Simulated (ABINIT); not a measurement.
Runs of ABINIT 10.8.3 (patched build) on CeSb. The structure is cubic, space group Fm-3m (No. 225). Conventional cell: a = 6.399 Å, b = 6.399 Å, c = 6.399 Å, α = 90.00°, β = 90.00°, γ = 90.00°. Around Ce (site symmetry m-3m) lie 6 Sb at 3.20 Å. Sb (site symmetry m-3m) has 6 Ce at 3.20 Å as nearest neighbours. 

```csv
task,level,potentials or basis,cell,k mesh,cutoff (eV),fine-grid cutoff,stop of the response cycle (tolvrs),acoustic sum rule (asr),cell freedom (optcell),optimiser (ionmov),gap on the mesh (eV),pressure (GPa),moment (μB)
single point,PBEsol,JTH PAW PBE v2.0,cell relaxed,5 × 5 × 5,544,1088.46 eV,-,-,-,-,none,0.7,(a)
phonons,LDA,JTH PAW LDA v2.0,as given,"4 × 4 × 4, with 4 shifts",408,816.342 eV,1e-08,2,-,-,-,-,0.79
single point,LDA,JTH PAW LDA v2.0,as given,5 × 5 × 5,408,816.342 eV,-,-,-,-,none,-,0.89
single point,PBEsol,JTH PAW PBE v2.0,as given,5 × 5 × 5,408,816.342 eV,-,-,-,-,none,-,0.89
relaxation of cell and atoms,PBEsol,JTH PAW PBE v2.0,relaxed,5 × 5 × 5,544,1088.46 eV,-,-,2,2,none,0.0,0.00
```

Alike in all rows: spin collinear, ferromagnetic start; smearing fermi-dirac 0.05 eV.

Question: Estimate the missing entries.

Answer: (a) 0.78.

Caveats: the magnetic or orbital state may not be the lowest; small starting moments can end in a higher magnetic state in this program; spin-orbit coupling is left out, which moves the levels of the heavy elements; without U or exact exchange the f levels are misplaced, which can close gaps and shift moments and volumes; the PAW data sets were made with another functional, which shifts forces and pressure a little (some runs); the mesh is coarse for a metal's response (some runs); Libxc's GGAs can fail where the two spin gradients oppose each other (some runs).

A k mesh can miss the band edges, and the runs leave out spin-orbit coupling on Ce, Sb.

A gap of «none» marks a metal or a gap under the smearing width.

Wall times: LDA single point (2 atoms), 30 s; PBEsol single point (2 runs, 2 atoms), 72 s to 4 min each; LDA phonon run, 8.7 min; PBEsol cell relaxation (2 atoms), 13 min. They ran on one thread of various Arm Neoverse and Intel Xeon processors. Launch command of the longest: `abinit run.abi > log 2>&1`. The times give a sense of scale, and aren't a controlled comparison. The hosts were shared with other jobs, which can slow a run.
